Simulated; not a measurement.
# LaN (P4/nmm): settings compared

One crystal, LaN, is run at these levels: PBEsol, PBEsol+U; tasks: density of states.

Everything below comes from runs of the program. Logs are shortened: lines on timing, memory, paths and dates and some standing lists are left out, and cuts for length are marked.

## Step 1: The crystal as given

Symmetry: P4/nmm, No. 129, tetragonal system. Conventional cell: a = 4.458 Å, b = 4.458 Å, c = 3.756 Å, α = 90.00°, β = 90.00°, γ = 90.00°. La (site symmetry 4mm) is surrounded by 4 N at 2.44 Å. N (site symmetry -4m2) is surrounded by 4 La at 2.44 Å.

The cell comes from a database or a generator and needn't be the stable form of this composition.

## Step 2: Density of states, PBEsol

File input.yaml:

```yaml
crystal:
  lattice:
    - [4.458485, 0.0, 0.0]
    - [0.0, 4.458485, 0.0]
    - [0.0, 0.0, 3.756109]
  atoms:
    - { symbol: La, position: [0.0, 0.5, 0.73851] }
    - { symbol: La, position: [0.5, 0.0, 0.26149] }
    - { symbol: "N", position: [0.0, 0.0, 0.0] }
    - { symbol: "N", position: [0.5, 0.5, 0.0] }
kpoints:
  mp_grid: { grid: [6, 6, 7] }
scf:
  occupations: { method: fermi_dirac, width: 0.05 }
hamiltonian:
  xc: pbesol
  pseudopotentials: { kind: all_electron, lapw: { basis_error: 0.002 } }
output:
  forces: true
  stress: true
  eigenvalues: true
  dos: { projected: false, de: 0.1, e_range: [-20, 10] }
```

Potentials or basis: all-electron LAPW, scalar-relativistic.

Launch:

```sh
$ dft run input.yaml --threads 4 --pin off --max-ram 12288MiB --backend cpu --events-out ev --progress --plain --runs-dir out
```

Output:

```text
Warning: RAYON_NUM_THREADS=4 ignored (pool sized by the plan → 4); use --threads N
LAPW: plane waves up to 7.795 Å⁻¹, error target 2.0e-3 eV per atom; small_component_spin mean_spin; N in spheres of 1.113 Å, 7 of its electrons in bands, Dirac shells []; La in spheres of 1.323 Å, 29 of its electrons in bands, Dirac shells [] (how accurate: hamiltonian.pseudopotentials.lapw.basis_error, Limitations)
Engine: dft, x86_64-unknown-linux-gnu
Pseudopotentials: kind: all_electron
Pseudopotential: La, LAPW, valence charge 29, lapw/all_electron/scalar/gaussian/La, Koelling and Harmon's equation, gaussian nucleus
Pseudopotential: N, LAPW, valence charge 7, lapw/all_electron/scalar/gaussian/N, Koelling and Harmon's equation, gaussian nucleus
Functional definition: PBEsol
  exchange = pbesol_x
  correlation = pbesol_c
Crystal: 4 atoms, lattice volume = 74.664 Å³
Basis set: ecut = 231.52885541943886 eV, 593 PW (Γ), exchange–correlation at level 2
Bands: 44, of which v1, the nominal top of the filled ones, is band 36 counted from 1 (35 counted from 0)
Symmetry: 16 space group operations
Space group: P4/nmm (ITA 129), of the structure as read, at distance tolerance 4.2e-5 Å
k-points: 40 of 252
Non-local potential: La, projectors of the file, none
Non-local potential: N, projectors of the file, none
Initial density: superposition of atomic densities (chi_scale 0.1, normalization cell, long waves kept (reshape's long-wave potential 0.00 eV rms))
Initial wavefunctions: plane waves of lowest kinetic energy (no species holds an atomic orbital)
Functional: x = pbesol(κ = 0.804, μ = 0.12345679012345678), c = pbesol(β = 0.046)
iter 1 solved again at ethr=1.94e-2 eV; its pass at ethr=1.00e-1 eV (dr2=1.40e1 eV) is discarded
SCF iter   1: F=—  HF=-465018.432368 eV  |F-HF|=—  |Δ(HF+E_count)|=         —  Δρ=9.91e-2  dr2=1.40e1  ethr=1.94e-2  ⟨swp⟩=2.0  Hψ=11558  notcnv=0
preconditioner: auto → Resta (q_TF=auto, 2.712 Å⁻¹)  ε∞=4.0  [insulator: Δε(μ)=4.105 eV  Ē_g=13.202 eV  σ=0.050 eV  W_gap=1.00  n_scr=26 (ndim 8)  ℏωp=22.7 eV  f_vac=0.000  D(μ)=0.00/eV (n_scr^D=0)  ε∞_Penn≈4.0]
iter 2 solved again at ethr=1.94e-3 eV; its pass at ethr=1.94e-2 eV (dr2=1.40e0 eV) is discarded
SCF iter   2: F=—  HF=-465014.805427 eV  |F-HF|=—  |Δ(HF+E_count)|=    3.63e0  Δρ=4.04e-2  dr2=1.40e0  ethr=1.94e-3  ⟨swp⟩=2.0  Hψ=9558  notcnv=0
SCF iter   3: F=—  HF=-465013.360630 eV  |F-HF|=—  |Δ(HF+E_count)|=    1.44e0  Δρ=2.65e-2  dr2=1.14e0  ethr=1.94e-3  ⟨swp⟩=3.8  Hψ=6300  notcnv=0
SCF iter   4: F=—  HF=-465013.182513 eV  |F-HF|=—  |Δ(HF+E_count)|=         —  Δρ=6.87e-3  dr2=4.49e-2  ethr=1.59e-3  ⟨swp⟩=3.3  Hψ=6033  notcnv=0
the basis was enlarged: its passes take 713.0 KiB over the memory plan, 4 of 4 planned eigensolver slots
SCF iter   5: F=—  HF=-465013.142386 eV  |F-HF|=—  |Δ(HF+E_count)|=   4.01e-2  Δρ=6.90e-3  dr2=6.26e-2  ethr=6.24e-5  ⟨swp⟩=3.0  Hψ=6203  notcnv=0
SCF iter   6: F=—  HF=-465013.120597 eV  |F-HF|=—  |Δ(HF+E_count)|=   2.18e-2  Δρ=1.04e-3  dr2=1.68e-3  ethr=6.24e-5  ⟨swp⟩=3.0  Hψ=6256  notcnv=0
SCF iter   7: F=—  HF=-465013.120355 eV  |F-HF|=—  |Δ(HF+E_count)|=   2.42e-4  Δρ=4.70e-4  dr2=3.08e-4  ethr=2.33e-6  ⟨swp⟩=2.0  Hψ=5560  notcnv=0
SCF iter   8: F=—  HF=-465013.120332 eV  |F-HF|=—  |Δ(HF+E_count)|=   2.39e-5  Δρ=9.91e-5  dr2=1.30e-5  ethr=4.28e-7  ⟨swp⟩=3.0  Hψ=5791  notcnv=0
SCF iter   9: F=—  HF=-465013.120322 eV  |F-HF|=—  |Δ(HF+E_count)|=   9.67e-6  Δρ=7.76e-5  dr2=9.93e-6  ethr=1.80e-8  ⟨swp⟩=2.0  Hψ=5561  notcnv=0
SCF iter  10: F=—  HF=-465013.120319 eV  |F-HF|=—  |Δ(HF+E_count)|=   2.54e-6  Δρ=1.02e-5  dr2=1.63e-7  ethr=1.38e-8  ⟨swp⟩=3.0  Hψ=5670  notcnv=0
SCF iter  11: F=-465013.120320 eV  HF=-465013.120320 eV  |F-HF|=1.86e-9  |Δ(HF+E_count)|=   4.83e-7  Δρ=2.02e-6  dr2=2.56e-9  ethr=2.27e-10  ⟨swp⟩=3.0  Hψ=5791  notcnv=0
SCF 1 converged in 11 iterations: F = -465013.120320 eV  dr2 = 2.56e-9
the search or the solves at the SCF's close seem to have found levels that the self-consistency loop had missed (the run counts 1). By its estimate they hold under 1e-12 electrons; where the run keeps them, the occupations were computed again with them
SCF converged after 11 iterations
Free energy (F): -465013.120320 eV
Harris-Foulkes:  -465013.120320 eV  (|F-HF|=1.86e-9)
Internal energy: -465013.120320 eV  (E = F + TS)
E sigma→0 (E₀):  -465013.120320 eV
Fermi energy:    15.493302 eV
--- Per-component energies (eV) ---
  E_band       = -6027.172958
  E_kinetic    = 496387.631569
  E_xc         = -11286.952430
  E_electrostatic = -950113.799458  (all electrons and nuclei)
  E_smearing   = -0.000000  (= −TS)
  E_closure    = 0.000000  (closes the sum)
  E_atoms      = -464980.169633  (free atoms, spherical and without spin; not in F)
  Σ components = -465013.120320   (vs F -465013.120320, Δ=0.00e0)
  Basis errors (estimates in eV, not in F): energy 1.0e-3 per atom: plane waves 9.3e-4 (5.4e-4 summed), levels above the bands 2.6e-25, relativity 5.1e-8, radial functions 1.2e-4, core shells 7.2e-9; eigenvalues (radial functions only) 3.8e-6; not estimated: angular momenta, meshes, grids; target (lapw.basis_error) 2.0e-3; muffin-tin radii N 1.113 Å, La 1.323 Å
--- Forces (eV/Å), atoms counted from 1 ---
  atom   1  La    -0.00000000     0.00000000     0.14296947
  atom   2  La     0.00000000     0.00000000    -0.14296947
  atom   3  N     -0.00000000     0.00000000     0.00000000
  atom   4  N      0.00000000     0.00000000    -0.00000000
  max |Σ_I F_I| component: 0.00e0 eV/Å
--- Stress (GPa, compression-positive) ---
       -4.523554       0.000000       0.000000
        0.000000      -4.523554       0.000000
        0.000000       0.000000      -3.276464
  P = ⅓ Tr σ = -4.1079 GPa (-41.079 kbar)
--- Band table (eV; the first three rows and the last of 40) ---
  k-point 0: bands = ["-358.7610", "-358.7610", "-242.5161", "-242.5161", "-176.2594", "-176.2594", "-176.1877", "-176.1877", "-176.1877", "-176.1877", "-80.4154", "-80.4154", "-80.3893", "-80.3893", "-80.3891", "-80.3891", "-80.3560", "-80.3558", "-80.3284", "-80.3283", "-16.6133", "-16.2086", "-0.9222", "-0.9222", "-0.7861", "0.2895", "0.2895", "0.3861", "2.4468", "3.2395", "11.7578", "13.4684", "13.4684", "13.5353", "14.3868", "14.3868", "16.2836", "16.3358", "17.1826", "17.9505", "17.9774", "17.9774", "18.1144", "18.1271"]
  k-point 1: bands = ["-358.7610", "-358.7610", "-242.5161", "-242.5161", "-176.2594", "-176.2594", "-176.1877", "-176.1877", "-176.1877", "-176.1877", "-80.4154", "-80.4154", "-80.3893", "-80.3893", "-80.3892", "-80.3892", "-80.3560", "-80.3559", "-80.3284", "-80.3283", "-16.5814", "-16.2153", "-0.9314", "-0.8515", "-0.8515", "0.1494", "0.2460", "0.2460", "2.4837", "3.4075", "11.8689", "13.0818", "13.2561", "13.2561", "14.2280", "14.2280", "16.4065", "16.5864", "17.5654", "17.9261", "18.0521", "18.0521", "18.0641", "18.2246"]
  k-point 2: bands = ["-358.7610", "-358.7610", "-242.5161", "-242.5161", "-176.2594", "-176.2594", "-176.1877", "-176.1877", "-176.1877", "-176.1877", "-80.4154", "-80.4154", "-80.3893", "-80.3893", "-80.3892", "-80.3892", "-80.3560", "-80.3559", "-80.3284", "-80.3284", "-16.4976", "-16.2420", "-1.2316", "-0.6567", "-0.6567", "-0.3173", "0.1120", "0.1120", "2.5694", "3.7241", "11.9180", "12.3045", "12.9013", "12.9013", "13.7990", "13.7990", "16.7424", "17.2111", "17.9098", "18.0730", "18.2486", "18.2486", "18.2613", "18.4133"]
  k-point 39: bands = ["-358.7610", "-358.7610", "-242.5161", "-242.5161", "-176.2594", "-176.2594", "-176.1877", "-176.1877", "-176.1877", "-176.1877", "-80.4153", "-80.4153", "-80.3892", "-80.3892", "-80.3892", "-80.3892", "-80.3559", "-80.3559", "-80.3284", "-80.3284", "-16.3135", "-16.3135", "-1.5339", "-1.5339", "-0.7786", "-0.7786", "-0.3934", "-0.3934", "4.8835", "4.8835", "12.9311", "12.9311", "13.4097", "13.4097", "13.4796", "13.4796", "17.4508", "17.4508", "17.4532", "17.4532", "18.1832", "18.1832", "18.1938", "18.1938"]
```

It took 11 s on 4 threads of Intel Xeon Platinum 8259CL at 2.50GHz (Skylake/Cascade Lake), shared host; peak memory 0.47 GiB.

Results:

* Free energy: -465013.1203 eV
* Pressure: -4.1 GPa
* Largest force: 0.143 eV/Å
* Band gap on the k mesh: 1.63 eV, indirect (least direct gap 1.90 eV)

Forces on the atoms (eV/Å):
```
La   0.000  0.000  0.143
La   0.000  0.000 -0.143
N    0.000  0.000  0.000
N    0.000  0.000  0.000
```

Levels at points of the mesh, in eV from the valence-band top:
| k point | band 32 | band 33 | band 34 | band 35 | band 36 | band 37 | band 38 | band 39 | band 40 | band 41 |
| --- | --- | --- | --- | --- | --- | --- | --- | --- | --- | --- |
| (0.00, 0.00, 0.00) | -1.19 | -1.19 | -1.12 | -0.27 | -0.27 | 1.63 | 1.68 | 2.52 | 3.29 | 3.32 |
| (0.00, -0.50, 0.00) | -2.05 | -1.12 | -1.12 | -1.01 | -1.01 | 1.80 | 1.80 | 2.70 | 2.70 | 2.93 |
| (-0.50, -0.50, 0.00) | -3.00 | -1.41 | -1.41 | -0.57 | -0.57 | 1.78 | 1.78 | 2.40 | 2.40 | 3.46 |

States per cell in windows of 0.5 eV (zero at the valence-band top; states under -8 eV left out):
```csv
from (eV),total
-8.0,0.00
-7.5,0.00
-7.0,0.00
-6.5,0.00
-6.0,0.00
-5.5,0.00
-5.0,0.00
-4.5,0.00
-4.0,0.00
-3.5,0.08
-3.0,1.18
-2.5,2.39
-2.0,2.84
-1.5,3.00
-1.0,1.85
-0.5,0.66
0.0,0.00
0.5,0.00
1.0,0.00
1.5,0.17
2.0,1.63
2.5,3.42
3.0,5.17
3.5,5.61
4.0,0.00
4.5,0.00
5.0,0.00
5.5,0.00
6.0,0.00
6.5,0.00
7.0,0.00
7.5,0.00
```

Caveat: spin-orbit coupling is left out, which moves the levels of the heavy elements; an odd mesh through Γ misses points on the zone boundary, where band edges often lie; the density of states is complete only up to the lowest level of the last band computed.

## Step 3: Density of states, PBEsol+U

Changes to input.yaml since step 2:

```diff
@@ -17,2 +17,6 @@
   pseudopotentials: { kind: all_electron, lapw: { basis_error: 0.002 } }
+  hubbard:
+    sites: [{ species: La, l: f, u_eff: 2 }]
+    double_counting: fll
+    projectors: ortho-atomic
 output:
@@ -22 +26,2 @@
   dos: { projected: false, de: 0.1, e_range: [-20, 10] }
+  hubbard: {}
```

Potentials or basis: all-electron LAPW, scalar-relativistic.

Launch:

```sh
$ dft run input.yaml --threads 4 --pin off --max-ram 12288MiB --backend cpu --events-out ev --progress --plain --runs-dir out
```

Output:

```text
Warning: RAYON_NUM_THREADS=4 ignored (pool sized by the plan → 4); use --threads N
La: projections on atomic orbitals take those of the free atom 1s2 2s2 2p6 3s2 3p6 3d10 4s2 4p6 4d10 4f0 5s2 5p6 5d1 6s2, of charge +0.00 (hamiltonian.pseudopotentials.projection_atoms)
N: projections on atomic orbitals take those of the free atom 1s2 2s2 2p3, of charge +0.00 (hamiltonian.pseudopotentials.projection_atoms)
LAPW: plane waves up to 7.795 Å⁻¹, error target 2.0e-3 eV per atom; small_component_spin mean_spin; N in spheres of 1.113 Å, 7 of its electrons in bands, Dirac shells []; La in spheres of 1.323 Å, 29 of its electrons in bands, Dirac shells [] (how accurate: hamiltonian.pseudopotentials.lapw.basis_error, Limitations)
[... 68 lines left out ...]
  k-point 39: bands = ["-358.6608", "-358.6608", "-242.8291", "-242.8291", "-176.5558", "-176.5558", "-176.4961", "-176.4961", "-176.4961", "-176.4961", "-80.6977", "-80.6977", "-80.6744", "-80.6744", "-80.6744", "-80.6744", "-80.6465", "-80.6465", "-80.6225", "-80.6225", "-16.4422", "-16.4422", "-1.5816", "-1.5816", "-0.8695", "-0.8695", "-0.4817", "-0.4817", "4.8892", "4.8892", "12.9739", "12.9739", "13.4897", "13.4897", "13.5481", "13.5481", "17.5916", "17.5916", "17.6733", "17.6733", "18.7220", "18.7220", "18.9179", "18.9179"]
Occupation matrices written to <dir>
--- Occupation matrices: 2 shells (run DFT+U table (ortho-atomic); ε = 1.99e-4) ---
  La0 f_4F: site group C4v (4mm)
  La0 f_4F -      Tr n = 0.1117  λ = 0.005 0.007 0.012 0.012 0.024 0.024 0.027  [xyz 1.00 B2(1.00) | z3 1.00 A1(1.00) | 2× xz2 0.42 E(1.00) | 2× x(x2-3y2) 0.42 E(1.00) | z(x2-y2) 1.00 B1(1.00)]
  La1 f_4F: site group C4v (4mm)
  La1 f_4F -      Tr n = 0.1117  λ = 0.005 0.007 0.012 0.012 0.024 0.024 0.027  [xyz 1.00 B2(1.00) | z3 1.00 A1(1.00) | 2× xz2 0.42 E(1.00) | 2× x(x2-3y2) 0.42 E(1.00) | z(x2-y2) 1.00 B1(1.00)]
  Tr n, λ and their labels are of the run-group-symmetrised matrices; stabiliser: 32 of 32 elements of G0×{1,Θ} (closed), max defect 9.0e-17 at τ = 4.2e-5
```

dos.tsv:

```text
# E-E_F[eV]	g_bin_mean(E)[states/eV]	N(E)
# format = dft-dos/2
# fermi_ev = 15.545451
# fermi_mp_grid = 6 6 7
# fermi_mp_shift = 0 0 0
# g_bin_mean(E): the states in a bin one row spacing wide, centred on E, divided by that spacing. States that the method places at a single energy (under output.dos.method: tetrahedron, those of a tetrahedron whose four corners have one energy) are counted whole in the row whose bin holds that energy (on the edge of two bins, in the lower row). The sum of g_bin_mean over a run of rows, times the row spacing, is the number of states from half a spacing under the first of them to half a spacing over the last (a plain sum, not the trapezoid rule).
-20.000000	0.000000e0	4.400000e1
-19.900000	0.000000e0	4.400000e1
-19.800000	0.000000e0	4.400000e1
-19.700000	0.000000e0	4.400000e1
-19.600000	0.000000e0	4.400000e1
-19.500000	0.000000e0	4.400000e1
[... 293 lines left out ...]
9.900000	0.000000e0	8.800000e1
10.000000	0.000000e0	8.800000e1
```

Wall time 15 s (4 threads of Intel Xeon Platinum 8259CL at 2.50GHz (Skylake/Cascade Lake), shared host); peak memory 0.56 GiB.

Results:

- Free energy: -465012.6262 eV
- Pressure: -3.0 GPa
- Largest force: 0.129 eV/Å
- Band gap on the k mesh: 1.49 eV, indirect (least direct gap 1.74 eV)

Forces in eV/Å, atoms in the order of the input:
```
La   0.000  0.000  0.129
La   0.000  0.000 -0.129
N    0.000  0.000  0.000
N    0.000  0.000  0.000
```

Stress tensor (GPa, compression positive):
```
-3.22  0.00  0.00
 0.00 -3.22  0.00
 0.00  0.00 -2.47
```

Levels at points of the mesh, in eV from the valence-band top:
```
             k point  band 32  band 33  band 34  band 35  band 36  band 37  band 38  band 39  band 40  band 41
  (0.00, 0.00, 0.00)    -1.28    -1.28    -1.18    -0.25    -0.25     1.49     1.62     2.85     3.58     3.59
 (0.00, -0.50, 0.00)    -2.11    -1.13    -1.13    -1.07    -1.07     1.71     1.71     2.86     2.86     3.12
(-0.50, -0.50, 0.00)    -3.09    -1.46    -1.46    -0.52    -0.52     1.68     1.68     2.32     2.32     3.97
```

States per cell in windows of 0.5 eV (zero at the valence-band top; states under -8 eV left out):
```csv
from (eV),total
-8.0,0.00
-7.5,0.00
-7.0,0.00
-6.5,0.00
-6.0,0.00
-5.5,0.00
-5.0,0.00
-4.5,0.00
-4.0,0.00
-3.5,0.22
-3.0,1.63
-2.5,2.21
-2.0,3.32
-1.5,2.40
-1.0,1.67
-0.5,0.56
0.0,0.00
0.5,0.00
1.0,0.00
1.5,0.39
2.0,1.34
2.5,2.57
3.0,3.02
3.5,3.65
4.0,5.03
4.5,0.00
5.0,0.00
5.5,0.00
6.0,0.00
6.5,0.00
7.0,0.00
7.5,0.00
```

Caveat: spin-orbit coupling is left out, which moves the levels of the heavy elements; an odd mesh through Γ misses points on the zone boundary, where band edges often lie; the density of states is complete only up to the lowest level of the last band computed.

(Part 1 of 2 ends here.)
